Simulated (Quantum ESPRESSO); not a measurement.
# NiPt under changes of volume

One of the cells (13.423 Å³/atom); the others are scaled copies at fixed shape and fractional positions:

```
Pt Ni
1.0
     1.35360    0.78150    4.22965
    -1.35360    0.78150    4.22965
     0.00000   -1.56300    4.22965
Pt Ni
1 1
Direct
  0.50000 0.50000 0.50000
  0.00000 0.00000 0.00000
```

The cell comes from a database or a generator and needn't be the stable form of this composition.

* Program: Quantum ESPRESSO 7.5
* Functional: LDA
* Potentials or basis: GBRV 1.5 LDA
* Cutoff: 612 eV
* Density cutoff: 4898 eV
* k mesh: 11 × 11 × 11
* Occupations: fermi-dirac, width 0.05 eV
* Spin: collinear spin, ferromagnetic start
* Starting moments: [0.0, 1.0] μB

```csv
volume (Å³/atom),energy over the lowest point (meV/atom),pressure (GPa),moment (μB per cell)
12.617,0.00,1.2,0.98
12.886,2.02,-4.5,0.99
13.154,?,?,?
13.423,31.74,-13.8,1.02
13.691,57.37,-17.5,1.03
13.960,89.04,-20.9,1.04
14.228,125.97,-23.8,1.05
```

What does the run at 13.154 Å³/atom give?

Energy over the lowest point 12.96 meV/atom; pressure -9.4 GPa; moment 1.01 μB per cell.

Worked out: A Birch-Murnaghan fit of order 3 (a polynomial in V^(-2/3)) to the other rows has its minimum at 12.69 Å³/atom with B0 = V·E''(V) = 276 GPa and B' = 5.1 at fixed shape and positions, which overstates the stiffness. It gives 12.94 meV/atom at 13.154 Å³/atom, against the run's 12.96, and -dE/dV = -9.0 GPa, against -9.4. A straight line through the other rows of the moment, of slope 0.0446 μB per Å³/atom, gives 1.00 μB, against the run's 1.01.

Energies are extrapolated to zero smearing.

Time and hardware: 7 timed runs behind this (LDA single point; inputs of 2 atoms) took 2.3 to 2.8 min of wall time each (median 2.7 min), on 2 MPI ranks of Arm Neoverse V2. Launch command: `OMP_NUM_THREADS=1 mpirun -n 2 pw.x -nk 2 -in pw.in > pw.out`. The hosts were shared with other jobs.
